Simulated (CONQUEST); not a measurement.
# BaZn under changes of volume

One of the cells (33.922 Å³/atom); the others are scaled copies at fixed shape and fractional positions:

```
Ba Zn
1.0
     4.07851    0.00000    0.00000
     0.00000    4.07851    0.00000
     0.00000    0.00000    4.07851
Ba Zn
1 1
Direct
  0.00000 0.00000 0.00000
  0.50000 0.50000 0.50000
```

The cell comes from a database or a generator and needn't be the stable form of this composition.

- Program: CONQUEST 1.3
- Functional: PBE
- Potentials or basis: PseudoDojo NC PBE, DZP, grid of 40 × 40 × 40 points
- k mesh: 7 × 7 × 7
- Occupations: fermi-dirac, width 0.05 eV
- Spin: no spin polarisation

| volume (Å³/atom) | energy over the lowest point (meV/atom) | pressure (GPa) |
| --- | --- | --- |
| 31.886 | 28.22 | 3.0 |
| 32.565 | 17.76 | 2.1 |
| 33.243 | ? | ? |
| 33.922 | 4.43 | 0.9 |
| 34.600 | 1.44 | 0.5 |
| 35.278 | 0.00 | 0.0 |
| 35.957 | 0.44 | -0.3 |

What does the run at 33.243 Å³/atom give?

Energy over the lowest point 9.89 meV/atom; pressure 1.6 GPa.

Worked out: A Birch-Murnaghan fit of order 3 (a polynomial in V^(-2/3)) to the other rows has its minimum at 35.44 Å³/atom with B0 = V·E''(V) = 20 GPa and B' = 5.1. It gives 9.92 meV/atom at 33.243 Å³/atom, against the run's 9.89, and -dE/dV = 1.5 GPa, against 1.6.

Energies are extrapolated to zero smearing.

Caveats: the basis of atomic orbitals isn't converged, which shifts pressures, moduli and gaps.

Cost: 7 timed runs behind this (PBE equation of state) took 33 to 37 s of wall time each (median 35 s), on one thread of AMD EPYC 9R45 (Zen 5). Launch command: `Conquest`. The hosts were shared with other jobs, which can slow a run.
